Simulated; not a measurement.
## CaB6-type ThB₆

**What was measured.** A cell as deposited of cubic ThB6 (space group Pm-3m), temperature not stated, from the Crystallography Open Database (1996, doi:10.1016/0925-8388(95)01993-6), has a = 4.093 Å and 9.80 Å³/atom.

Computed with an electronic-structure code (plane waves, PAW, 500 eV cutoff): r²SCAN, scalar-relativistic, no spin polarisation, Γ-centred 8×8×8 mesh, 0.05 eV Gaussian smearing; PAW files: the program's generated set soft_2.

```yaml
crystal:
  lattice:
    - [4.10752, 0.00000, 0.00000]
    - [0.00000, 4.10752, 0.00000]
    - [0.00000, 0.00000, 4.10752]
  atoms:
    - { symbol: Th, position: [0.00000, 0.00000, 0.00000] }
    - { symbol: B, position: [0.19757, 0.50000, 0.50000] }
    - { symbol: B, position: [0.80243, 0.50000, 0.50000] }
    - { symbol: B, position: [0.50000, 0.50000, 0.19757] }
    - { symbol: B, position: [0.50000, 0.50000, 0.80243] }
    - { symbol: B, position: [0.50000, 0.19757, 0.50000] }
    - { symbol: B, position: [0.50000, 0.80243, 0.50000] }
```

The start was a prototype's sites filled with these elements; the Crystallography Open Database holds the compound in this structure.

The cell above was scaled in volume, and the atoms were relaxed at each volume within its symmetry. Energies are counted from the cell above.

Cell and atoms are those of this level's equilibrium.

| V (Å³/atom) | ΔE (meV/atom) | P from the stress (GPa) |
| --- | --- | --- |
| 9.504 | 10.88 | 9.02 |
| 9.702 | 2.68 | 4.34 |
| 9.900 | 0.00 | 0.08 |
| 10.098 | 2.35 | -3.80 |
| 10.296 | 9.27 | -7.33 |
| 10.593 | 27.35 | -12.04 |

Question: Do the energies and the pressures agree? Compare −ΔE/ΔV between neighbouring points (1 meV/Å³ = 0.1602 GPa) with the mean of their pressures.

Answer: 
| interval (Å³/atom) | −ΔE/ΔV (GPa) | mean P (GPa) |
| --- | --- | --- |
| 9.50 to 9.70 | 6.6 | 6.7 |
| 9.70 to 9.90 | 2.2 | 2.2 |
| 9.90 to 10.10 | -1.9 | -1.9 |
| 10.10 to 10.30 | -5.6 | -5.6 |
| 10.30 to 10.59 | -9.8 | -9.7 |
They differ by 0.06 GPa at most.

Question: What do the two routes give for V0, B0 and B0′?

Answer: A third-order Birch–Murnaghan fit of the energies: V0 = 9.90 Å³/atom, B0 = 203 GPa, B0′ = 3.7. A polynomial of P in ln V, with B = −dP/d ln V at P = 0: V0 = 9.90 Å³/atom, B0 = 203 GPa, B0′ = 3.7.

B0·V0 = 202.9 GPa × 9.90 Å³ = 12.54 eV/atom sets the scale: near the minimum ΔE ≈ ½ B0 V0 x², with x = V/V0 − 1, and a pressure of 2.0 GPa squeezes the volume by about 1 %. At the ends of the curve: x = −4.0 % predicts 10.2 meV/atom and the run gives 10.9; x = +7.0 % predicts 30.4 meV/atom and the run gives 27.3. Compression costs more and expansion less than the parabola says, since the crystal stiffens as it shrinks; B0′ measures that.

**Against experiment.** r²SCAN gives 4.108 Å and 9.90 Å³/atom, +1.1 % in volume (+0.4 % in length) from the database's cell. The static lattice lacks zero-point motion and thermal expansion, roughly 0.6 to 1.5 % in volume at 300 K (room temperature assumed) by Grüneisen's rule, γ·3k_BT/(B0·V0) with γ of 1 to 2.5, so this level's own overestimate is larger than the figure, nearer 1.7 to 2.6 %.

No spin–orbit coupling, a notable omission for heavy elements. The run is a metal.

The bulk modulus of 203 GPa reflects a three-dimensional covalent boron network. B₆ octahedra are joined through short external B–B bonds, so uniform compression must shorten strong bonds both within and between the clusters, and cannot be taken up by the large thorium cage alone. The close match between energies and pressures shows that the curve is numerically consistent, not that the functional's equilibrium volume is accurate.

Metallic behaviour follows from the electron count. The boron framework needs two electrons per formula unit to fill its bonding states, while tetravalent thorium can supply four. The surplus enters conduction states, probably with substantial Th 6d character, in contrast to divalent hexaborides, where the count is just met.

The remaining volume overestimate may come from the functional's description of Th–B and B–B bonding, or partly from metal vacancies in the measured sample; a single lattice constant cannot separate these. Hydrostatic compression also leaves the resistance to shear untested, so the bulk modulus alone does not establish hardness.

Wall times with 7 atoms in the input, where recorded: r2SCAN relaxation (5 runs), 11 to 24 s each; r2SCAN single point, 19 s. They ran on 8 threads (processor not recorded). This isn't a like-for-like benchmark. The program was a development build.
